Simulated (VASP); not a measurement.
Set up this calculation in VASP 6.6.1, as the native input.

```yaml
Task: single point
Functional: PBEsol
Potentials_or_basis: VASP PAW PBE potentials, release 64 (H, Br)
Cutoff: 520 eV
k_mesh: 6 × 6 × 4
Occupations: gaussian, width 0.02 eV
Spin: no spin polarisation
Dipole_correction: no
Further_INCAR_settings: ALGO = Normal; EDIFF = 1e-06; NBANDS = 16
```

The structure of HBr lies in POSCAR:

```
HBr
1.0
    3.1193028000     -2.7342800000      0.0000000000
    3.1193028000      2.7342800000      0.0000000000
    0.0000000000      0.0000000000      5.3463244800
H Br
2 2
Direct
    0.9121698476      0.0878301524      0.8083099396
    0.0878301524      0.9121698476      0.3083099396
    0.7629692280      0.2370307720      0.0126900604
    0.2370307720      0.7629692280      0.5126900604
```

The cell isn't the ideal one: functional PBEsol, strained and moved within the space group.

The input as run:

INCAR

```
ALGO = Normal
EDIFF = 1E-6
ENCUT = 520
GGA = PS
ISIF = 2
ISMEAR = 0
LASPH = True
LCHARG = False
LREAL = False
LWAVE = False
NBANDS = 16
NELM = 100
PREC = Accurate
SIGMA = 0.02
```

KPOINTS

```
k-points
0
Gamma
  6 6 4
```

Potentials or basis: VASP PAW PBE potentials, release 64 (H, Br).

Launch:

```console
$ cat potpaw_PBE.64/H/POTCAR potpaw_PBE.64/Br/POTCAR > POTCAR
$ mpirun -np 1 vasp_std > vasp.out
```

Results of the run:

```yaml
Pressure: 4.4 GPa
Largest_force: 2.583 eV/Å
Band_gap_on_the_k_mesh: 4.86 eV, direct
```

Caveat: the PAW data sets were made with another functional, which shifts forces and pressure a little.

It took 18 s on 1 thread of Intel(R) Xeon(R) 6975P-C (Granite Rapids) (shared host), peak memory 0.21 GiB.
